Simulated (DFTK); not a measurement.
CrB2 in DFTK: the effect of pseudo set

CrB2:

```
CELL_PARAMETERS angstrom
2.97000 0.00000 0.00000
-1.48500 2.57210 0.00000
0.00000 0.00000 3.07000
ATOMIC_POSITIONS crystal
Cr 0.00000 0.00000 0.00000
B 0.66667 0.33333 0.50000
B 0.33333 0.66667 0.50000
```

Alike in all runs:

- Program: DFTK 0.8.2
- Task: single point
- Functional: PBE
- k mesh: 10 × 10 × 9
- Occupations: fermi-dirac, width 0.05 eV
- Spin: collinear spin, ferromagnetic start
- Starting moments: [3.0, 0.0, 0.0] μB

| pseudo set | cutoff | pressure (GPa) | moment (μB) |
| --- | --- | --- | --- |
| dojo.nc.sr.pbe.v0_4_1.standard.upf (PBE) | 1279 eV | -1.7 | 1.57 |
| dojo.nc.sr.pbe.v0_5.standard.upf (PBE) | 1279 eV | -1.7 | 1.57 |
| dojo.nc.sr.pbe.v0_5.stringent.upf (PBE) | 1633 eV | -4.2 | 1.31 |
| SG15 1.2 (PBE) | 1225 eV | ? | ? |
| SPMS 1.0 (PBE) | 1225 eV | -2.1 | 1.51 |
| in-house norm-conserving set (PBE, scalar relativistic) | 1279 eV | -4.6 | 1.21 |

What does the run with pseudo set SG15 1.2 (PBE) give?

Pressure -1.1 GPa; moment 1.69 μB.

Caveats: a cell with one magnetic atom can't hold antiferromagnetic order, which such compounds often take.

Timing: 6 timed runs behind this (PBE single point; inputs of 3 atoms) took 3.8 to 6.2 min of wall time each (median 4.1 min), on one thread of Intel Xeon 6975P-C (Granite Rapids). Launch command: `julia --threads=1 run.jl`. The hosts were shared with other jobs, which can slow a run.
